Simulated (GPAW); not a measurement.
A calculation with GPAW 26.7.0 of SiTe2 (native input, structure from a POSCAR):

run.py

```python
from ase.io import read
from gpaw import PW
from gpaw.dft import DFT

atoms = read('POSCAR')

dft = DFT(atoms,
          mode=PW(600),
          xc='PBE',
          kpts={'size': (8, 8, 4), 'gamma': True},
          occupations={'name': 'fermi-dirac', 'width': 0.05},
          nbands=17,
          convergence={'density': 1e-05, 'energy': 1e-05},
          maxiter=150,
          txt='gpaw.txt')
print(f'Energy: {dft.calculate_energy():.6f} eV')
print('Forces (eV/A):')
print(dft.calculate_forces().round(4))
print('Stress (eV/A^3):', dft.calculate_stress().round(6))
dft.write_gpw_file('gs.gpw')
```

File POSCAR:

```
SiTe2
1.0
    3.8004703723      0.0000000000      0.0000000000
   -1.9002351861      3.2913038887      0.0000000000
    0.0000000000      0.0000000000      7.0790864000
Te Si
2 1
Direct
    0.6666666667      0.3333333333      0.2265916000
    0.3333333333      0.6666666667      0.7734084000
    0.0000000000      0.0000000000      0.0000000000
```

Potentials or basis: GPAW PAW data sets (gpaw-data 1.2.1), pw.

Command:

```sh
$ OMP_NUM_THREADS=1 python run.py
```

The cell comes from a database or a generator and needn't be the stable form of this composition.

**Question.** Write the same calculation in another form: ASE script, structure typed inline.

**Answer.** As run:

File run.py:

```python
from ase import Atoms
from ase.dft.bandgap import bandgap
from ase.io import write
from ase.units import Bohr, GPa
from gpaw import GPAW, PW
from gpaw.elf import elf_from_dft_calculation

atoms = Atoms(['Te', 'Te', 'Si'],
              cell=[[3.8004703723, 0.0, 0.0],
                    [-1.9002351861, 3.2913038887, 0.0],
                    [0.0, 0.0, 7.0790864]],
              scaled_positions=[[0.6666666667, 0.3333333333, 0.2265916],
                                [0.3333333333, 0.6666666667, 0.7734084],
                                [0.0, 0.0, 0.0]],
              pbc=True)

calc = GPAW(mode=PW(600),
            xc='PBE',
            kpts={'size': (8, 8, 4), 'gamma': True},
            occupations={'name': 'fermi-dirac', 'width': 0.05},
            nbands=17,
            convergence={'density': 1e-05, 'energy': 1e-05},
            maxiter=150,
            txt='gpaw.txt')
atoms.calc = calc
energy = atoms.get_potential_energy()
forces = atoms.get_forces()
stress = atoms.get_stress()
calc.write('gs.gpw')
write('result.traj', atoms)
print(f'Energy: {energy:.6f} eV')
print('Forces (eV/A):')
print(forces.round(4))
print('Stress (GPa):', (stress / GPa).round(3))
print('Fermi level:', round(calc.get_fermi_level(), 4), 'eV')
print(f'Gap: {bandgap(calc)[0]:.4f} eV, direct: {bandgap(calc, direct=True)[0]:.4f} eV')

# fields on the real-space grid
write('density.cube', atoms, data=calc.get_pseudo_density() * Bohr**3)
write('potential.cube', atoms, data=calc.get_electrostatic_potential())
write('elf.cube', atoms, data=elf_from_dft_calculation(calc).data)
```

Potentials or basis: GPAW PAW data sets (gpaw-data 1.2.1), pw.

Run with:

```bash
$ OMP_NUM_THREADS=1 python run.py
```

Both were run:

|  | native input, structure from a POSCAR | ASE script, structure typed inline |
| --- | --- | --- |
| Pressure | 0.5 GPa | 0.5 GPa |
| Largest force | 0.213 eV/Å | 0.213 eV/Å |
| Band gap on the k mesh | none (metal or under the smearing width) | none (metal or under the smearing width) |

Keys that steer only the numerical path or the files written may differ.

Caveat: this functional lacks dispersion, which binds the layers, so the pressure and a relaxed spacing across them are unreliable.

Time and hardware: two timed runs behind this (PBE single point; inputs of 3 atoms) took 26 s of wall time each, on one thread of Arm Neoverse V2. The hosts were shared with other jobs, which can slow a run.
